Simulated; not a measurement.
**Two states of CaCuO2**

```yaml
crystal:
  lattice:
    - [3.88292, 3.88292, 0.00000]
    - [0.00000, 3.88292, 3.19940]
    - [3.88292, 0.00000, 3.19940]
  atoms:
    - { symbol: Ca, position: [0.25000, 0.25000, 0.25000] }
    - { symbol: Ca, position: [0.75000, 0.75000, 0.75000] }
    - { symbol: Cu, position: [0.00000, 0.00000, 0.00000] }
    - { symbol: Cu, position: [0.50000, 0.50000, 0.50000] }
    - { symbol: O, position: [0.25000, 0.25000, 0.75000] }
    - { symbol: O, position: [0.75000, 0.75000, 0.25000] }
    - { symbol: O, position: [0.25000, 0.75000, 0.25000] }
    - { symbol: O, position: [0.75000, 0.25000, 0.75000] }
```

Method: PBE, with U = 6.09 eV and J = 0.8 eV on Cu d (all-electron-ortho-atomic projectors); PAW, plane waves to 420 eV, 5×5×5 Γ-centred mesh, fermi-dirac occupations (width 0.1 eV), atoms fixed.

State A: no moments (collinear spin). State B: Cu3 up, Cu4 down (collinear spin).

Compare the two self-consistent states.

State B is lower by 22.1 meV an atom at zero smearing; in free energy at this smearing B lies -19.5 meV an atom from A.

```json
{"state": "A", "free energy (meV/atom)": "19.5", "largest moment in a small sphere (μB)": "0.00", "net moment (μB/cell)": "0.00", "gap on mesh (eV)": "metal", "pressure (GPa)": "1.2", "largest force (eV/Å)": "0.00"}
{"state": "B", "free energy (meV/atom)": "0.0", "largest moment in a small sphere (μB)": "0.47", "net moment (μB/cell)": "0.00", "gap on mesh (eV)": "0.68", "pressure (GPa)": "1.0", "largest force (eV/Å)": "0.00"}
```

Origin: a database entry at a rescaled volume. Caveats: the mesh misses a band edge that the path finds; the k mesh is coarse if the cell is a metal.

Of two timed runs behind this (inputs of 8 atoms), the shorter took 95 s of wall time and the longer 3.5 min, on one thread (processor not recorded). The program was a development build.
